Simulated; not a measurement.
## CaGe2: energy from the work of forces and stress

```xyz
6
Lattice="2.0246 1.1689 10.1545 -2.0246 1.1689 10.1545 0.0000 -2.3379 10.1545" Properties=species:S:1:pos:R:3 pbc="T T T"
Ca    0.0000    0.0000   28.0031
Ca    0.0000    0.0000    2.4603
Ge    0.0000    0.0000   24.8224
Ge    0.0000    0.0000    5.6410
Ge    0.0000    0.0000   19.7860
Ge    0.0000    0.0000   10.6774
```

Method: DFT PBEsol, scalar-relativistic, plane waves, PAW.

Settings: cutoff 420 eV, Γ-centred mesh 12×12×12 on the computed 6-atom cell, Gaussian smearing of 0.10 eV; no spin polarisation.

At the start the stress (GPa, compression positive, xx yy zz yz xz xy) is -2.54 -2.54 -2.34 0.00 0.00 0.00 and the forces (eV/Å) are Ca1 (0.00, 0.00, 0.01); Ca2 (0.00, 0.00, -0.01); Ge3 (0.00, 0.00, 0.14); Ge4 (0.00, 0.00, -0.14); Ge5 (0.00, 0.00, 0.09); Ge6 (0.00, 0.00, -0.09). Each variant moves atoms by u and then strains the cell by ε, so an atom ends at (r + u)(1 + ε); shears are tensor components, each standing twice in ε. The starting volume is 144.19 Å³.

Variant 1: strain (xx yy zz yz xz xy, %) 0.75 0.75 -2.25 0.00 0.00 0.00, moves (Å) Ca1 (0.000, 0.000, 0.180); Ca2 (0.000, 0.000, -0.180); Ge3 (0.000, 0.000, -0.147); Ge4 (0.000, 0.000, 0.147); Ge5 (0.000, 0.000, -0.116); Ge6 (0.000, 0.000, 0.116). There the stress is -1.40 -1.40 -5.00 0.00 0.00 0.00 GPa and the forces (eV/Å) are Ca1 (0.00, 0.00, -0.93); Ca2 (0.00, 0.00, 0.93); Ge3 (0.00, 0.00, 1.59); Ge4 (0.00, 0.00, -1.59); Ge5 (0.00, 0.00, 1.56); Ge6 (0.00, 0.00, -1.56).

Variant 2: strain (xx yy zz yz xz xy, %) 1.49 1.49 -0.01 0.00 0.00 0.00, moves (Å) Ca1 (0.000, 0.000, 0.055); Ca2 (0.000, 0.000, -0.166); Ge3 (0.000, 0.000, -0.067); Ge4 (0.000, 0.000, 0.132); Ge5 (0.000, 0.000, -0.034); Ge6 (0.000, 0.000, 0.080). There the stress is -3.47 -3.47 -5.44 0.00 0.00 0.00 GPa and the forces (eV/Å) are Ca1 (0.00, 0.00, -0.28); Ca2 (0.00, 0.00, 0.79); Ge3 (0.00, 0.00, 1.14); Ge4 (0.00, 0.00, -1.39); Ge5 (0.00, 0.00, 0.72); Ge6 (0.00, 0.00, -0.98).

Variant 3: strain (xx yy zz yz xz xy, %) 5.17 5.17 2.17 0.00 0.00 0.00, moves (Å) Ca1 (0.000, 0.000, -0.075); Ca2 (0.000, 0.000, 0.075); Ge3 (0.000, 0.000, -0.051); Ge4 (0.000, 0.000, 0.051); Ge5 (0.000, 0.000, 0.051); Ge6 (0.000, 0.000, -0.051). There the stress is -7.21 -7.21 -5.40 0.00 0.00 0.00 GPa and the forces (eV/Å) are Ca1 (0.00, 0.00, 0.33); Ca2 (0.00, 0.00, -0.33); Ge3 (0.00, 0.00, 0.78); Ge4 (0.00, 0.00, -0.78); Ge5 (0.00, 0.00, -0.28); Ge6 (0.00, 0.00, 0.28).

Variant 4: strain (xx yy zz yz xz xy, %) -2.29 -2.29 -0.79 0.00 0.00 0.00, moves (Å) Ca1 (0.000, 0.000, 0.084); Ca2 (0.000, 0.000, 0.156); Ge3 (0.000, 0.000, 0.013); Ge4 (0.000, 0.000, -0.084); Ge5 (0.000, 0.000, -0.144); Ge6 (0.000, 0.000, -0.025). There the stress is 1.20 1.20 1.08 0.00 0.00 0.00 GPa and the forces (eV/Å) are Ca1 (0.00, 0.00, -0.68); Ca2 (0.00, 0.00, -1.04); Ge3 (0.00, 0.00, -0.16); Ge4 (0.00, 0.00, 1.12); Ge5 (0.00, 0.00, 1.14); Ge6 (0.00, 0.00, -0.39).

Task: Estimate each change of free energy from forces and stresses by the trapezoid rule along the path (r + tu)(1 + tε), t from 0 to 1, and compare with the computed change.

Result: The derivative of the energy along the path is −F·u(1 + tε) for the atoms and −V σ(1 + tε)⁻¹ : ε for the cell, with F, σ and V taken at t (σ positive in compression; 1 eV/Å³ = 160.2 GPa). Averaging t = 0 and t = 1 gives, in meV per atom:
| variant | work on atoms | work on cell | sum | computed |
| --- | --- | --- | --- | --- |
| 1 | 100.0 | -8.1 | 91.9 | 96.7 |
| 2 | 45.4 | 13.4 | 58.8 | 61.1 |
| 3 | 13.9 | 93.2 | 107.1 | 113.4 |
| 4 | 38.6 | -5.5 | 33.1 | 29.2 |

The rule is exact for a quadratic energy surface and overshoots a term ct³ by c/2, so the difference between the last two columns measures the net anharmonic part along the path (terms of opposite sign can cancel, and the finite basis adds a little): 4 to 14 % here.

Time and hardware: 5 timed runs behind this (PBEsol single point; inputs of 6 atoms) needed 64 s to 2.1 min of wall time each (median 74 s), on one thread (processor not recorded). The program was a development build.
